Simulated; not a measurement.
## A run on NbAs₂ that went wrong

The input below was meant for crystalline NbAs₂, with r2SCAN, plane waves and PAW.

```yaml
crystal:
  lattice:
    - [4.6785, -1.69115, 0.0]
    - [4.6785, 1.69115, 0.0]
    - [-3.83223, 0.0, 6.78449]
  atoms:
    - { symbol: Nb, position: [0.8444, 0.8444, 0.3044] }
    - { symbol: Nb, position: [0.1556, 0.1556, 0.6956] }
    - { symbol: As, position: [0.0729, 0.2069, 0.0257] }
    - { symbol: As, position: [0.7931, 0.9271, 0.9743] }
    - { symbol: As, position: [0.6068, 0.5828, 0.3928] }
    - { symbol: As, position: [0.4172, 0.3932, 0.6072] }
basis:
  ecutwfc: 500
kpoints:
  mp_grid: { grid: [12, 12, 6] }
hamiltonian:
  xc: r2scan
scf:
  occupations: { method: gaussian, width: 0.1 }
  n_extra_bands: 0
output:
  forces: true
  stress: true
  eigenvalues: true
```

Command:

```bash
dft run input.yaml --threads 1 --pin off --max-ram 2560MiB --backend cpu --events-out ev --progress --plain --runs-dir out
```

The program printed:

```text
Error: inconsistent input (scf.n_extra_bands, scf.occupations.method): n_bands = 43 leaves no empty band above the 43 bands per channel that the deck's 86 electrons occupy, and the occupations search for the Fermi level (a smearing at a finite width, or tetrahedra): a level found among occupied bands alone can fill a metal as an insulator …
```

Problem. Why did this happen?

Solution. The fault is no empty bands beside a smearing. A smearing spreads electrons over states above the Fermi level, and these must be among the bands solved. The cure is more bands.

Mended input, as a difference:

```diff
 scf:
-  n_extra_bands: 0
```

Result of the mended run: a pressure of 3.38 GPa, a largest force of 1.097 eV/Å, no gap.

The mended run took 3.1 min on 1 thread of Intel(R) Xeon(R) Platinum 8375C CPU @ 2.90GHz (Ice Lake), on a shared host, peak memory 1.6 GiB.